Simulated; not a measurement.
Input and command of a plane-wave DFT calculation:

```yaml
crystal:
  lattice:
    - [2.83, 0.0, 0.0]
    - [0.0, 2.83, 0.0]
    - [0.0, 0.0, 3.66]
  atoms:
    - { symbol: Mn, position: [0.0, 0.0, 0.0], spin: 4.13 }
    - { symbol: Pt, position: [0.5, 0.5, 0.5], spin: 0.42 }
basis:
  ecutwfc: 300
kpoints:
  mp_grid: { grid: [14, 14, 12] }
hamiltonian:
  xc: pbe
scf:
  occupations: { method: gaussian, width: 0.1 }
output:
  forces: true
  stress: true
  eigenvalues: true
  populations: true
magnetization:
  spin_polarized: true
```

```bash
dft run input.yaml --threads 1 --pin off --max-ram 2560MiB --backend cpu --events-out ev --progress --plain --runs-dir out
```

Processor: Arm Neoverse V1, 1 thread, on a host shared with other jobs.

Task: How long does it run, and how much memory does it take?

Result: About 18 s on 1 thread of Arm Neoverse V1 (shared host), peak memory 0.44 GiB. It solves 23 bands at 252 k points (the mesh reduced by the symmetry that the task leaves, which can be less than the crystal's) with about 351 plane waves, in 11 SCF iterations.
